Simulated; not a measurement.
Input and command of a calculation (plane waves; scalar-relativistic PAW potentials unless the input names others):

```yaml
crystal:
  lattice:
    - [-2.9015244333, 2.9015244333, 1.5890951192]
    - [2.9015244333, -2.9015244333, 1.5890951192]
    - [2.9015244333, 2.9015244333, -1.5890951192]
  atoms:
    - { symbol: Sn, position: [0.75, 0.25, 0.5] }
    - { symbol: Sn, position: [0.0, 0.0, 0.0] }
basis:
  ecutwfc: 500
kpoints:
  mp_grid: { grid: [14, 14, 14] }
hamiltonian:
  xc: r2scan
scf:
  occupations: { method: gaussian, width: 0.1 }
  max_iter: 80
output:
  forces: true
  eigenvalues: true
  stress: true
total_charge: -4
```

```bash
dft run input.yaml --threads 1 --pin off --max-ram 2560MiB --backend cpu --events-out ev --progress --plain --runs-dir out
```

Abridged log:
```
Pseudopotentials: kind: paw
Pseudopotential: Sn, paw, valence charge 14, recommended cutoff 500 eV (meta_gga)
Functional definition: r2SCAN
Crystal: 2 atoms, lattice volume = 53.513 Å³
Basis set: ecut = 500 eV, 1333 PW (Γ), exchange–correlation on 144×144×144 points (64 copies of the dense FFT grid, shifted against one another)
Bands: 20, of which v1, the nominal top of the filled ones, is band 16 counted from 1 (15 counted from 0)
Symmetry: 16 space group operations
Space group: I41/amd (ITA 141), of the structure as read, at distance tolerance 3.8e-5 Å
k-points: 244 of 2744
Initial density: superposition of atomic densities (neutral atoms scaled as one to the charged cell's electrons: chi_scale 0, normalization atom), corrected by the library's trained network
Initial wavefunctions: pseudopotential atomic-orbital guess
Functional: x = r2scan, c = r2scan; τ floored in thin density (d = 2e-4 eV/Å³)
SCF iter   1: F=—  HF=-12062.166719 eV  |F-HF|=—  |Δ(HF+E_count)|=         —  Δρ=4.00e-1  dr2=8.17e1  dr2_τ=2.00e-1  ethr=1.77e-3  ⟨swp⟩=6.4  Hψ=26574  notcnv=0
SCF iter   2: F=—  HF=-12032.364466 eV  |F-HF|=—  |Δ(HF+E_count)|=    2.98e1  Δρ=1.36e-1  dr2=1.30e1  dr2_τ=1.73e-1  ethr=1.77e-3  ⟨swp⟩=4.2  Hψ=19548  notcnv=0  defer=83
SCF iter   3: F=—  HF=-12027.826881 eV  |F-HF|=—  |Δ(HF+E_count)|=    4.54e0  Δρ=4.78e-2  dr2=2.02e0  dr2_τ=4.25e-3  ethr=1.77e-3  ⟨swp⟩=4.5  Hψ=12030  notcnv=0  defer=80
SCF iter   4: F=—  HF=-12027.106434 eV  |F-HF|=—  |Δ(HF+E_count)|=   7.20e-1  Δρ=1.15e-2  dr2=4.90e-2  dr2_τ=3.00e-4  ethr=1.77e-3  ⟨swp⟩=3.3  Hψ=11624  notcnv=0  defer=79
SCF iter   5: F=—  HF=-12027.114438 eV  |F-HF|=—  |Δ(HF+E_count)|=   8.00e-3  Δρ=2.21e-3  dr2=2.80e-3  dr2_τ=2.41e-5  ethr=1.53e-4  ⟨swp⟩=2.9  Hψ=9690  notcnv=0  defer=76
SCF iter   6: F=—  HF=-12027.116863 eV  |F-HF|=—  |Δ(HF+E_count)|=   2.42e-3  Δρ=6.15e-4  dr2=1.90e-4  dr2_τ=9.56e-7  ethr=8.74e-6  ⟨swp⟩=3.0  Hψ=8900  notcnv=0  defer=76
SCF iter   7: F=—  HF=-12027.117289 eV  |F-HF|=—  |Δ(HF+E_count)|=   4.26e-4  Δρ=1.58e-4  dr2=1.22e-5  dr2_τ=6.54e-8  ethr=5.94e-7  ⟨swp⟩=2.8  Hψ=8408  notcnv=0  defer=76
SCF iter   8: F=—  HF=-12027.117316 eV  |F-HF|=—  |Δ(HF+E_count)|=   2.70e-5  Δρ=3.28e-5  dr2=6.08e-7  dr2_τ=2.25e-9  ethr=3.80e-8  ⟨swp⟩=2.4  Hψ=9103  notcnv=0  defer=76
SCF iter   9: F=-12027.117317 eV  HF=-12027.117317 eV  |F-HF|=3.41e-8  |Δ(HF+E_count)|=   7.17e-7  Δρ=8.45e-6  dr2=2.41e-8  dr2_τ=1.99e-10  ethr=3.13e-10  ⟨swp⟩=9.5  Hψ=28088  notcnv=0
SCF 1 converged in 9 iterations: F = -12027.117317 eV  dr2 = 2.41e-8
SCF converged after 9 iterations
Free energy (F): -12027.117317 eV
Harris-Foulkes:  -12027.117317 eV  (|F-HF|=3.41e-8)
Internal energy: -12027.109736 eV  (E = F + TS)
E sigma→0 (E₀):  -12027.113527 eV
Entropy (-TS):   -0.007581 eV (-3.790 meV/atom)
Fermi energy:    13.736100 eV
--- Forces (eV/Å), atoms counted from 1 ---
  atom   1  Sn     0.00000000     0.00000000     0.00000000
  atom   2  Sn     0.00000000     0.00000000     0.00000000
--- Stress (GPa, compression-positive) ---
        6.715204       0.000000       0.000000
        0.000000       6.715204       0.000000
        0.000000       0.000000       6.420574
  P = ⅓ Tr σ = 6.6170 GPa (66.170 kbar)
```

Question: What is wrong with this input?

Answer: The fault is a net charge on a solid that should be neutral, 4 electrons a cell too many, offset by a uniform background, so that energy and pressure hang on that convention (total_charge: not typed → -4, the first being the value of the sound run). Setting it back cures it. The run converged all the same, with a total energy on another zero, pressure 6.62 GPa (with the neutralising background of the charged cell), largest force 0.000 eV/Å, no gap on the mesh, so convergence alone doesn't show that an input is right. A reference run on usual settings, whose relaxation ended at this geometry, converged, and the end of its own relaxation has pressure 1.77 GPa, largest force 0.000 eV/Å, no gap on the mesh (its cell was held, or driven to that pressure on purpose).

It took 47 s on 1 thread of Arm Neoverse V1 (shared host), peak memory 0.71 GiB.